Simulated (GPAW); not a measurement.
# Co (P-3m1) in GPAW: a series of runs, part 2 of 2

GPAW 26.7.0. The steps go on from the part before.

## 4. Relaxation of cell and atoms, PBEsol+D3(BJ), collinear spin, ferromagnetic start

Contents of run.py:

```python
from ase import Atoms
from ase.calculators.mixing import SumCalculator
from ase.filters import FrechetCellFilter
from ase.io import write
from ase.optimize import BFGS
from dftd3.ase import DFTD3
from gpaw import GPAW, PW, setup_paths

setup_paths.insert(0, '.')

atoms = Atoms(['Co', 'Co'],
              cell=[[2.4873648738, 0.0, 0.0],
                    [-1.2436824369, 2.1541211692, 0.0],
                    [0.0, 0.0, 4.0632895034]],
              scaled_positions=[[0.3333333333, 0.6666666667, 0.740139],
                                [0.6666666667, 0.3333333333, 0.259861]],
              pbc=True)
atoms.set_initial_magnetic_moments([2.0, 2.0])

calc = GPAW(mode=PW(600),
            xc='PBEsol',
            kpts={'size': (9, 9, 5), 'gamma': True},
            occupations={'name': 'fermi-dirac', 'width': 0.05},
            nbands=21,
            convergence={'density': 1e-05, 'forces': 0.0001},
            maxiter=150,
            txt='gpaw.txt')
atoms.calc = SumCalculator([calc, DFTD3(method='pbesol', damping='d3bj')])
opt = BFGS(FrechetCellFilter(atoms), trajectory='relax.traj', logfile='-')
done = opt.run(fmax=0.02, steps=60)
calc.write('gs.gpw')
write('result.traj', atoms)
print('Converged:', done)
print('Cell:', atoms.cell.cellpar().round(4))
print('Volume:', round(atoms.get_volume(), 4))
print(atoms.get_scaled_positions().round(5))
```

Potentials or basis: PAW data sets generated in the run's folder for this functional, pw.

Run with:

```
$ gpaw-setup -f PBEsol Co
$ OMP_NUM_THREADS=1 python run.py
```

gpaw.txt:

```text
__  _  _
 | _ |_)|_||  |
 |__||  | ||/\| - 26.7.0

Input parameters:
  mode=PW(ecut=600.0),
  convergence={'density': 1e-05, 'forces': 0.0001},
  kpts=MonkhorstPack(size=(9, 9, 5), gamma=True),
  maxiter=150,
  nbands=21,
  occupations=Occupations(name='fermi-dirac', width=0.05),
  xc=XC(name='PBEsol')

Diagonalizing LCAO Hamiltonian
Converting LCAO to pw mode

        Co

          Co

Atoms  # Å, Bohr magnetons
|   | symbol |         x |        y |        z |    initial magnetic moments |
|---|--------|-----------|----------|----------|-----------------------------|
| 0 |     Co | -0.000000 | 1.436081 | 3.007399 | ( 0.0000,  0.0000,  2.0000) |
| 1 |     Co |  1.243682 | 0.718040 | 1.055890 | ( 0.0000,  0.0000,  2.0000) |

Unit cell  # Å
| periodic |         x |        y |        z |  lengths |     angles |
|----------|-----------|----------|----------|----------|------------|
[... 449 lines left out ...]
| 0 |     Co | -0.000000 | 1.397164 | 2.948628 | ( 0.0000,  0.0000,  1.6059) |
| 1 |     Co |  1.209979 | 0.698582 | 0.994493 | ( 0.0000,  0.0000,  1.6059) |

Unit cell  # Å
| periodic |         x |        y |         z |  lengths |     angles |
|----------|-----------|----------|-----------|----------|------------|
|      yes |  2.419958 | 0.000000 | -0.000000 | 2.419958 |  90.000000 |
|      yes | -1.209979 | 2.095746 |  0.000000 | 2.419958 |  90.000000 |
|      yes | -0.000000 | 0.000000 |  3.943121 | 3.943121 | 120.000000 |

Number of symmetries: 12
Symmetry operations  # r_c * U_cc + t_c -> r_c
|    | kind |            matrix            |
|----|------|------------------------------|
|  0 |  σ   |  1, 1, 0,  0,-1, 0,  0, 0, 1 |
|  1 |  S6  |  1, 1, 0, -1, 0, 0,  0, 0,-1 |
|  2 |  E   |  1, 0, 0,  0, 1, 0,  0, 0, 1 |
|  3 |  C2  |  1, 0, 0, -1,-1, 0,  0, 0,-1 |
|  4 |  C2  |  0, 1, 0,  1, 0, 0,  0, 0,-1 |
|  5 |  C3  |  0, 1, 0, -1,-1, 0,  0, 0, 1 |
|  6 |  S6  |  0,-1, 0,  1, 1, 0,  0, 0,-1 |
|  7 |  σ   |  0,-1, 0, -1, 0, 0,  0, 0, 1 |
|  8 |  σ   | -1, 0, 0,  1, 1, 0,  0, 0, 1 |
[... 1307 lines left out ...]
Stress tensor  # eV/Ang^3
|         x |         y |         z |
|-----------|-----------|-----------|
| -0.041346 | -0.000000 | -0.000000 |
| -0.000000 | -0.041346 | -0.000000 |
| -0.000000 | -0.000000 | -0.039475 |

Forces  # eV/Ang
|       x |        y |        z |
|---------|----------|----------|
| 0.00000 | -0.00000 | -0.00846 |  # Co   0
| 0.00000 | -0.00000 |  0.00846 |  # Co   1

# Writing to gs.gpw (mode='')
```

It took 71 s on 1 thread of AMD EPYC 9R45 (Zen 5), shared host; peak memory 0.29 GiB.

What came out:

```yaml
Free_energy: -18.7409 eV
Relaxed_volume: 10.12 Å³/atom
Relaxed_cell: a = 2.434 Å, b = 2.434 Å, c = 3.945 Å, α = 90.00°, β = 90.00°, γ = 120.00°
Space_group_after_relaxing_to_0.05_Å: P6_3/mmc (No. 194)
Energy_gained_by_relaxing: 45.1 meV/atom
Ionic_steps: 8
Pressure_after_relaxing: 0.0 GPa
Largest_force_after_relaxing: 0.008 eV/Å
Band_gap_on_the_k_mesh: none (metal or under the smearing width)
Net_moment: 3.03 μB per cell
Site_moments: Co +1.58 μB
Dispersion_energy_per_atom: -0.408 eV
```

Forces on the atoms (eV/Å):
```
Co   0.000  0.000 -0.008
Co   0.000  0.000  0.008
```

The path:
```tsv
step	energy change (eV)	largest force (eV/Å)	pressure (GPa)	volume (Å³)
1	0.0000	0.4883	-15.98	21.77
2	-0.0446	0.4530	-11.47	21.27
3	-0.0832	0.1677	3.60	20.00
4	-0.0877	0.1651	0.79	20.19
5	-0.0896	0.1018	0.02	20.25
6	-0.0905	0.0007	-0.22	20.26
7	-0.0904	0.0078	-0.07	20.25
8	-0.0903	0.0085	0.03	20.24
```

Final structure:
```
CELL_PARAMETERS angstrom
2.43406 0.00000 0.00000
-1.21703 2.10796 0.00000
0.00000 0.00000 3.94503
ATOMIC_POSITIONS crystal
Co 0.33333 0.66667 0.75012
Co 0.66667 0.33333 0.24988
```

Caveat: each step starts from the last one's moments, so a moment once lost doesn't come back; the real-space grid changes only in steps as the cell moves; pairwise dispersion overbinds metals, which lowers pressure and volume.

## 5. Relaxation of cell and atoms, PBEsol+D3(BJ)+ATM, collinear spin, ferromagnetic start

Edit run.py of step 4 so:

```diff
@@ -27,3 +27,3 @@
             txt='gpaw.txt')
-atoms.calc = SumCalculator([calc, DFTD3(method='pbesol', damping='d3bj')])
+atoms.calc = SumCalculator([calc, DFTD3(damping='d3bj', params_tweaks=dict(method='pbesol', atm=True))])
 opt = BFGS(FrechetCellFilter(atoms), trajectory='relax.traj', logfile='-')
```

Run with:

```
$ gpaw-setup -f PBEsol Co
$ OMP_NUM_THREADS=1 python run.py
```

Wall time 75 s (1 thread of AMD EPYC 9R45 (Zen 5), shared host); peak memory 0.29 GiB.

Results (log left out):

* Free energy: -18.6484 eV
* Relaxed volume: 10.18 Å³/atom
* Relaxed cell: a = 2.438 Å, b = 2.438 Å, c = 3.953 Å, α = 90.00°, β = 90.00°, γ = 120.00°
* Space group after relaxing (to 0.05 Å): P6_3/mmc (No. 194)
* Energy gained by relaxing: 39.6 meV/atom
* Ionic steps: 8
* Pressure after relaxing: 0.0 GPa
* Largest force after relaxing: 0.009 eV/Å
* Band gap on the k mesh: none (metal or under the smearing width)
* Net moment: 3.03 μB per cell
* Site moments: Co +1.58 μB
* Dispersion energy per atom: -0.359 eV

Forces on the atoms (eV/Å):
```
Co   0.000  0.000 -0.009
Co   0.000  0.000  0.009
```

Stress tensor (GPa, compression positive):
```
 0.12  0.00  0.00
 0.00  0.12  0.00
 0.00  0.00 -0.18
```

Step by step:
```csv
step,energy change (eV),largest force (eV/Å),pressure (GPa),volume (Å³)
1,0.0000,0.4882,-14.79,21.77
2,-0.0389,0.4481,-10.57,21.31
3,-0.0726,0.1650,3.30,20.12
4,-0.0767,0.1593,0.88,20.30
5,-0.0785,0.0936,-0.05,20.36
6,-0.0793,0.0037,-0.23,20.37
7,-0.0793,0.0073,-0.07,20.36
8,-0.0792,0.0086,0.02,20.35
```

Final structure:
```
Co
1.0
     2.43827    0.00000    0.00000
    -1.21913    2.11160    0.00000
     0.00000    0.00000    3.95263
Co
2
Direct
  0.33333 0.66667 0.75012
  0.66667 0.33333 0.24988
```

Levels at points of the mesh, in eV from the Fermi level:
Spin up:
| k point | band 8 | band 9 | band 10 | band 11 | band 12 | band 13 | band 14 | band 15 |
| --- | --- | --- | --- | --- | --- | --- | --- | --- |
| (0.00, 0.00, 0.00) | -1.90 | -1.90 | -0.68 | -0.68 | -0.33 | 6.87 | 22.69 | 25.65 |
Spin down:
| k point | band 3 | band 4 | band 5 | band 6 | band 7 | band 8 | band 9 | band 10 | band 11 | band 12 |
| --- | --- | --- | --- | --- | --- | --- | --- | --- | --- | --- |
| (0.00, 0.00, 0.00) | -1.16 | -1.13 | -1.13 | -0.72 | -0.72 | -0.32 | -0.23 | -0.23 | 1.11 | 1.11 |

Caveat: each step starts from the last one's moments, so a moment once lost doesn't come back; the real-space grid changes only in steps as the cell moves; pairwise dispersion overbinds metals, which lowers pressure and volume.

## 6. Relaxation of cell and atoms, PBEsol+D4, collinear spin, ferromagnetic start

Edit run.py of step 5 so:

```diff
@@ -5,3 +5,3 @@
 from ase.optimize import BFGS
-from dftd3.ase import DFTD3
+from dftd4.ase import DFTD4
 from gpaw import GPAW, PW, setup_paths
@@ -27,3 +27,3 @@
             txt='gpaw.txt')
-atoms.calc = SumCalculator([calc, DFTD3(damping='d3bj', params_tweaks=dict(method='pbesol', atm=True))])
+atoms.calc = SumCalculator([calc, DFTD4(method='pbesol')])
 opt = BFGS(FrechetCellFilter(atoms), trajectory='relax.traj', logfile='-')
```

Potentials or basis: PAW data sets generated in the run's folder for this functional, pw.

Run with:

```
$ gpaw-setup -f PBEsol Co
$ OMP_NUM_THREADS=1 python run.py
```

gpaw.txt:

```text
__  _  _
 | _ |_)|_||  |
 |__||  | ||/\| - 26.7.0

Input parameters:
  mode=PW(ecut=600.0),
  convergence={'density': 1e-05, 'forces': 0.0001},
  kpts=MonkhorstPack(size=(9, 9, 5), gamma=True),
  maxiter=150,
  nbands=21,
  occupations=Occupations(name='fermi-dirac', width=0.05),
  xc=XC(name='PBEsol')

Diagonalizing LCAO Hamiltonian
Converting LCAO to pw mode

        Co

          Co

Atoms  # Å, Bohr magnetons
|   | symbol |         x |        y |        z |    initial magnetic moments |
|---|--------|-----------|----------|----------|-----------------------------|
| 0 |     Co | -0.000000 | 1.436081 | 3.007399 | ( 0.0000,  0.0000,  2.0000) |
| 1 |     Co |  1.243682 | 0.718040 | 1.055890 | ( 0.0000,  0.0000,  2.0000) |

Unit cell  # Å
| periodic |         x |        y |        z |  lengths |     angles |
|----------|-----------|----------|----------|----------|------------|
|      yes |  2.487365 | 0.000000 | 0.000000 | 2.487365 |  90.000000 |
|      yes | -1.243682 | 2.154121 | 0.000000 | 2.487365 |  90.000000 |
|      yes |  0.000000 | 0.000000 | 4.063290 | 4.063290 | 120.000000 |

Number of symmetries: 12
Symmetry operations  # r_c * U_cc + t_c -> r_c
|    | kind |            matrix            |
|----|------|------------------------------|
|  0 |  σ   |  1, 1, 0,  0,-1, 0,  0, 0, 1 |
|  1 |  S6  |  1, 1, 0, -1, 0, 0,  0, 0,-1 |
|  2 |  E   |  1, 0, 0,  0, 1, 0,  0, 0, 1 |
|  3 |  C2  |  1, 0, 0, -1,-1, 0,  0, 0,-1 |
|  4 |  C2  |  0, 1, 0,  1, 0, 0,  0, 0,-1 |
|  5 |  C3  |  0, 1, 0, -1,-1, 0,  0, 0, 1 |
|  6 |  S6  |  0,-1, 0,  1, 1, 0,  0, 0,-1 |
|  7 |  σ   |  0,-1, 0, -1, 0, 0,  0, 0, 1 |
|  8 |  σ   | -1, 0, 0,  1, 1, 0,  0, 0, 1 |
|  9 |  i   | -1, 0, 0,  0,-1, 0,  0, 0,-1 |
| 10 |  C3  | -1,-1, 0,  1, 0, 0,  0, 0, 1 |
| 11 |  C2  | -1,-1, 0,  0, 1, 0,  0, 0,-1 |
[... 172 lines left out ...]
|         17 |        35.875 |     0.000 |        35.696 |     0.000 |
|         18 |        36.170 |     0.000 |        36.517 |     0.000 |
|        ... |               |           |               |           |
|         20 |        40.657 |     0.000 |        41.006 |     0.000 |

No gap
No difference between direct/indirect transitions

Stress tensor  # eV/Ang^3
|        x |         y |         z |
|----------|-----------|-----------|
| 0.063388 |  0.000000 |  0.000000 |
| 0.000000 |  0.063388 | -0.000000 |
| 0.000000 | -0.000000 |  0.067363 |

Forces  # eV/Ang
|        x |        y |        z |
|----------|----------|----------|
| -0.00000 |  0.00000 |  0.48890 |  # Co   0
|  0.00000 | -0.00000 | -0.48890 |  # Co   1

Interpolating wave functions to new cell
[... 213 lines left out ...]
Stress tensor  # eV/Ang^3
|         x |         y |         z |
|-----------|-----------|-----------|
|  0.037125 | -0.000000 |  0.000000 |
| -0.000000 |  0.037125 | -0.000000 |
|  0.000000 | -0.000000 |  0.044825 |

Forces  # eV/Ang
|        x |       y |        z |
|----------|---------|----------|
|  0.00000 | 0.00000 |  0.44408 |  # Co   0
| -0.00000 | 0.00000 | -0.44408 |  # Co   1

Interpolating wave functions to new cell

        Co

          Co

Atoms  # Å, Bohr magnetons
|   | symbol |         x |        y |        z |    initial magnetic moments |
|---|--------|-----------|----------|----------|-----------------------------|
| 0 |     Co | -0.000000 | 1.402353 | 2.959706 | ( 0.0000,  0.0000,  1.6077) |
| 1 |     Co |  1.214473 | 0.701176 | 0.998161 | ( 0.0000,  0.0000,  1.6077) |
[... 203 lines left out ...]
Stress tensor  # eV/Ang^3
|         x |         y |         z |
|-----------|-----------|-----------|
| -0.047700 | -0.000000 |  0.000000 |
| -0.000000 | -0.047700 | -0.000000 |
|  0.000000 | -0.000000 | -0.033834 |

Forces  # eV/Ang
|       x |        y |        z |
|---------|----------|----------|
| 0.00000 | -0.00000 |  0.15730 |  # Co   0
| 0.00000 | -0.00000 | -0.15730 |  # Co   1

Interpolating wave functions to new cell

        Co

          Co

Atoms  # Å, Bohr magnetons
|   | symbol |         x |        y |        z |    initial magnetic moments |
|---|--------|-----------|----------|----------|-----------------------------|
| 0 |     Co | -0.000000 | 1.406371 | 2.966116 | ( 0.0000,  0.0000,  1.5785) |
| 1 |     Co |  1.217953 | 0.703186 | 1.000429 | ( 0.0000,  0.0000,  1.5785) |
[... 426 lines left out ...]
Stress tensor  # eV/Ang^3
|         x |         y |         z |
|-----------|-----------|-----------|
| -0.025373 | -0.000000 |  0.000000 |
| -0.000000 | -0.025373 | -0.000000 |
|  0.000000 | -0.000000 | -0.017550 |

Forces  # eV/Ang
|        x |       y |        z |
|----------|---------|----------|
|  0.00000 | 0.00000 |  0.08806 |  # Co   0
| -0.00000 | 0.00000 | -0.08806 |  # Co   1

Interpolating wave functions to new cell

        Co

          Co

Atoms  # Å, Bohr magnetons
|   | symbol |         x |        y |        z |    initial magnetic moments |
|---|--------|-----------|----------|----------|-----------------------------|
| 0 |     Co | -0.000000 | 1.409832 | 2.971668 | ( 0.0000,  0.0000,  1.5837) |
| 1 |     Co |  1.220950 | 0.704916 | 0.990962 | ( 0.0000,  0.0000,  1.5837) |
[... 426 lines left out ...]
Stress tensor  # eV/Ang^3
|         x |         y |         z |
|-----------|-----------|-----------|
| -0.023462 | -0.000000 |  0.000000 |
| -0.000000 | -0.023462 | -0.000000 |
|  0.000000 | -0.000000 | -0.020765 |

Forces  # eV/Ang
|       x |        y |        z |
|---------|----------|----------|
| 0.00000 |  0.00000 | -0.00701 |  # Co   0
| 0.00000 | -0.00000 |  0.00701 |  # Co   1

Interpolating wave functions to new cell

        Co

          Co

Atoms  # Å, Bohr magnetons
|   | symbol |         x |        y |        z |    initial magnetic moments |
|---|--------|-----------|----------|----------|-----------------------------|
| 0 |     Co | -0.000000 | 1.409814 | 2.969806 | ( 0.0000,  0.0000,  1.5828) |
| 1 |     Co |  1.220935 | 0.704907 | 0.989307 | ( 0.0000,  0.0000,  1.5828) |
[... 207 lines left out ...]
Forces  # eV/Ang
|        x |        y |        z |
|----------|----------|----------|
|  0.00000 |  0.00000 | -0.00821 |  # Co   0
| -0.00000 | -0.00000 |  0.00821 |  # Co   1

# Writing to gs.gpw (mode='')
```

Wall time 79 s (1 thread of AMD EPYC 9R45 (Zen 5), shared host); peak memory 0.29 GiB.

What came out:

- Free energy: -18.4543 eV
- Relaxed volume: 10.22 Å³/atom
- Relaxed cell: a = 2.442 Å, b = 2.442 Å, c = 3.959 Å, α = 90.00°, β = 90.00°, γ = 120.00°
- Space group after relaxing (to 0.05 Å): P6_3/mmc (No. 194)
- Energy gained by relaxing: 35.0 meV/atom
- Ionic steps: 8
- Pressure after relaxing: 0.0 GPa
- Largest force after relaxing: 0.008 eV/Å
- Band gap on the k mesh: none (metal or under the smearing width)
- Net moment: 3.03 μB per cell
- Site moments: Co +1.58 μB
- Dispersion energy per atom: -0.260 eV

Forces on the atoms (eV/Å):
```
Co   0.000  0.000 -0.008
Co   0.000  0.000  0.008
```

Step by step:
| step | energy change (eV) | largest force (eV/Å) | pressure (GPa) | volume (Å³) |
| --- | --- | --- | --- | --- |
| 1 | 0.0000 | 0.4885 | -13.67 | 21.77 |
| 2 | -0.0338 | 0.4437 | -9.78 | 21.34 |
| 3 | -0.0636 | 0.1572 | 3.14 | 20.22 |
| 4 | -0.0675 | 0.1525 | 0.93 | 20.38 |
| 5 | -0.0693 | 0.0880 | -0.04 | 20.45 |
| 6 | -0.0701 | 0.0053 | -0.23 | 20.46 |
| 7 | -0.0700 | 0.0070 | -0.08 | 20.45 |
| 8 | -0.0699 | 0.0082 | 0.01 | 20.44 |

Final structure:
```
CELL_PARAMETERS angstrom
2.44187 0.00000 0.00000
-1.22093 2.11472 0.00000
0.00000 0.00000 3.95911
ATOMIC_POSITIONS crystal
Co 0.33333 0.66667 0.75012
Co 0.66667 0.33333 0.24988
```

Levels at points of the mesh, in eV from the Fermi level:
Spin up:
```tsv
k point	band 8	band 9	band 10	band 11	band 12	band 13	band 14	band 15
(0.00, 0.00, 0.00)	-1.90	-1.90	-0.68	-0.68	-0.33	6.82	22.65	25.57
```
Spin down:
```
           k point  band 5  band 6  band 7  band 8  band 9  band 10
(0.00, 0.00, 0.00)   -1.12   -0.72   -0.72   -0.33   -0.23    -0.23
```

Caveat: each step starts from the last one's moments, so a moment once lost doesn't come back; the real-space grid changes only in steps as the cell moves; pairwise dispersion overbinds metals, which lowers pressure and volume.

## 7. Overview

| level | gap on the mesh (eV) | pressure (GPa) | moment (μB) | relaxed volume (Å³/atom) | largest force (eV/Å) |
| --- | --- | --- | --- | --- | --- |
| PBEsol | none | 0.0 | 3.05 | 10.36 | 0.01 |
| PBEsol+D3 | none | 0.0 | 3.03 | 10.14 | 0.01 |
| PBEsol+D3(BJ) | none | 0.0 | 3.03 | 10.12 | 0.01 |
| PBEsol+D3(BJ)+ATM | none | 0.0 | 3.03 | 10.18 | 0.01 |
| PBEsol+D4 | none | 0.0 | 3.03 | 10.22 | 0.01 |

Alike in all rows: task relaxation of cell and atoms; potentials or basis PAW data sets generated in the run's folder for this functional, pw; spin collinear, ferromagnetic start; cell relaxed; k mesh 9 × 9 × 5; cutoff (eV) 600; smearing fermi-dirac 0.05 eV.

Caveats: each step starts from the last one's moments, so a moment once lost doesn't come back; the real-space grid changes only in steps as the cell moves; pairwise dispersion overbinds metals, which lowers pressure and volume (some runs).

Total energies depend on the potentials used, so only differences within one code and one set of settings carry meaning.
